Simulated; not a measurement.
The system is MoAs2.

```
CELL_PARAMETERS angstrom
4.53498 -1.66230 0.00000
4.53498 1.66230 0.00000
-3.79927 0.00000 6.75334
ATOMIC_POSITIONS crystal
Mo 0.65403 0.65403 0.70233
Mo 0.34597 0.34597 0.29767
As 0.09710 0.09710 0.39484
As 0.90290 0.90290 0.60516
As 0.35432 0.35432 0.96833
As 0.64568 0.64568 0.03167
```

The cell is a database's computed one.

A run of the program on this cell left the log below. Logs are shortened: lines on timing, memory, paths and dates and some standing lists are left out, and cuts for length are marked.

```text
Warning: RAYON_NUM_THREADS=2 ignored (pool sized by the plan → 2); use --threads N
Engine: dft, aarch64-unknown-linux-gnu
Pseudopotentials: kind: paw
Pseudopotential: Mo, paw, valence charge 14, recommended cutoff 420 eV (normal), Mo.paw
Pseudopotential: As, paw, valence charge 15, recommended cutoff 420 eV (normal), As.paw
Functional definition: PBE
  parameter kappa = 0.804
  parameter beta = 0.06672455060314922
  exchange = pbe_x(kappa = kappa, mu = beta*pi^2/3)
  correlation = pbe_c(beta = beta)
Crystal: 6 atoms, lattice volume = 101.820 Å³
Basis set: ecut = 420 eV, 1981 PW (Γ), exchange–correlation on 72×72×108 points (8 copies of the dense FFT grid, shifted against one another)
Bands: 53, of which v1, the nominal top of the filled ones, is band 44 counted from 1 (43 counted from 0)
Symmetry: 4 space group operations
Space group: C2/m (ITA 12), of the structure as read, at distance tolerance 4.7e-5 Å
k-points: 95 of 324
Non-local potential: Mo, projectors of the file, l = 0: 3, l = 1: 2, l = 2: 2, l = 3: 1
Non-local potential: As, projectors of the file, l = 0: 2, l = 1: 2, l = 2: 3, l = 3: 1
PAW form: soft (Blöchl's): semilocal exchange-correlation on the pseudo side does not see the compensation charge
PAW one-centre angular grid: Mo, 590 points (default); XC on 64 Gauss nodes
[... 28 lines left out ...]
  E_xc         = -687.102800
  E_vxc        = -779.828370  (∫ρ·V_xc dr)
  E_paw        = -13746.616971  (= ΣΔE_a)
  E_vpaw       = 635.272429  (= ΣTr[D̂ρ^β])
  E_aug_tail   = 0.000118  (compensation charges beyond the density's cutoff)
  E_ewald      = -10242.421603
  E_smearing   = -0.017075  (= −TS)
  E_closure    = 0.000000  (closes the sum)
  Σ components = -29338.078256   (vs F -29338.078256, Δ=0.00e0)
--- Forces (eV/Å), atoms counted from 1 ---
  atom   1  Mo     0.04922218     0.00000000    -0.11323624
  atom   2  Mo    -0.04922218    -0.00000000     0.11323624
  atom   3  As     0.14022974    -0.00000000    -0.08520553
  atom   4  As    -0.14022974     0.00000000     0.08520553
  atom   5  As    -0.00424686     0.00000000     0.02143066
  atom   6  As     0.00424686    -0.00000000    -0.02143066
  max |Σ_I F_I| component: 1.39e-17 eV/Å
--- Stress (GPa, compression-positive) ---
        3.129618      -0.000000       0.426542
       -0.000000       1.130952       0.000000
        0.426542       0.000000       2.184028
  P = ⅓ Tr σ = 2.1482 GPa (21.482 kbar)
--- Band table (eV; the first three rows and the last of 95) ---
  k-point 0: bands = ["-45.0870", "-45.0677", "-20.2478", "-20.1987", "-20.1961", "-20.1836", "-20.1411", "-20.1107", "-20.1093", "-20.1016", "-20.0925", "-20.0729", "-19.9936", "-19.9729", "-19.9728", "-19.9676", "-19.9634", "-19.9600", "-19.9553", "-19.9451", "-19.9432", "-19.9429", "-19.3590", "-19.1394", "-19.1353", "-19.1332", "-19.1275", "-19.1075", "1.3080", "3.2439", "5.3720", "7.0451", "9.3079", "10.2884", "10.6774", "12.8772", "13.1639", "13.1852", "13.2942", "13.5643", "14.0532", "14.2061", "14.8599", "15.7012", "16.3688", "17.7082", "17.9851", "18.7033", "18.7949", "18.8171", "20.1217", "20.1331", "20.3168"]
  k-point 1: bands = ["-45.0868", "-45.0678", "-20.2476", "-20.1987", "-20.1981", "-20.1837", "-20.1411", "-20.1108", "-20.1094", "-20.1019", "-20.0925", "-20.0726", "-19.9926", "-19.9729", "-19.9725", "-19.9677", "-19.9631", "-19.9606", "-19.9556", "-19.9457", "-19.9431", "-19.9430", "-19.3441", "-19.1436", "-19.1426", "-19.1314", "-19.1234", "-19.1151", "1.4624", "2.8830", "5.5692", "7.0542", "9.5110", "10.4850", "10.7096", "12.4411", "12.8649", "13.0928", "13.3124", "13.6913", "14.2416", "14.2838", "14.5441", "15.7487", "16.7259", "17.2757", "17.9432", "18.3359", "18.8586", "18.8918", "19.8357", "20.4210", "20.8126"]
  k-point 2: bands = ["-45.0867", "-45.0680", "-20.2473", "-20.2001", "-20.1988", "-20.1837", "-20.1411", "-20.1109", "-20.1094", "-20.1023", "-20.0925", "-20.0723", "-19.9916", "-19.9731", "-19.9721", "-19.9678", "-19.9624", "-19.9616", "-19.9560", "-19.9463", "-19.9431", "-19.9430", "-19.3272", "-19.1513", "-19.1466", "-19.1344", "-19.1205", "-19.1185", "1.7088", "2.4696", "5.7185", "7.0626", "9.9062", "10.3610", "11.0347", "11.8077", "12.9877", "13.0156", "13.2755", "13.5650", "13.6641", "14.8067", "14.9582", "15.2001", "17.2941", "17.3309", "17.6526", "17.9750", "18.6022", "18.8577", "19.8767", "20.1810", "21.2349"]
  k-point 94: bands = ["-45.0855", "-45.0664", "-20.2642", "-20.2362", "-20.1665", "-20.1520", "-20.1453", "-20.1231", "-20.1116", "-20.0993", "-20.0790", "-20.0757", "-19.9854", "-19.9768", "-19.9743", "-19.9681", "-19.9656", "-19.9597", "-19.9559", "-19.9482", "-19.9415", "-19.9300", "-19.3461", "-19.1712", "-19.1576", "-19.1493", "-19.1210", "-19.1092", "3.0822", "3.2983", "4.4145", "4.6683", "9.7468", "9.9826", "12.4735", "12.8328", "13.1724", "13.2752", "13.5249", "14.1178", "14.3129", "14.5692", "15.0234", "15.1202", "16.7983", "16.9668", "17.7407", "18.1205", "18.1889", "18.8853", "18.9908", "19.6676", "20.3463"]
```

Task: What input gives this log?

Result: Single point with PBE, no spin polarisation. The files as run (others can give the same):

input.yaml
```yaml
crystal:
  lattice:
    - [4.5349751342, -1.6622963567, 0.0]
    - [4.5349751342, 1.6622963567, 0.0]
    - [-3.7992658342, 0.0, 6.7533406346]
  atoms:
    - { symbol: Mo, position: [0.65403051, 0.65403051, 0.70232676] }
    - { symbol: Mo, position: [0.34596949, 0.34596949, 0.29767324] }
    - { symbol: As, position: [0.09710463, 0.09710463, 0.39483899] }
    - { symbol: As, position: [0.90289537, 0.90289537, 0.60516101] }
    - { symbol: As, position: [0.3543174, 0.3543174, 0.9683264] }
    - { symbol: As, position: [0.6456826, 0.6456826, 0.0316736] }
hamiltonian:
  xc: pbe
  pseudopotentials: { kind: paw }
kpoints:
  mp_grid: { grid: [9, 9, 4] }
scf:
  occupations: { method: fermi_dirac, width: 0.05 }
output:
  forces: true
  stress: true
  eigenvalues: true
```

Potentials or basis: built-in PAW.
Launch:
```sh
$ dft run input.yaml --threads 2 --pin off --max-ram 5120MiB --backend cpu --events-out ev --progress --plain --runs-dir out
```

Timing: the PBE single point behind this (6 atoms in its input) took 12 s of wall time on 2 threads of Arm Neoverse V1, with a peak memory of 0.65 GiB. The host was shared, and the program was a development build.
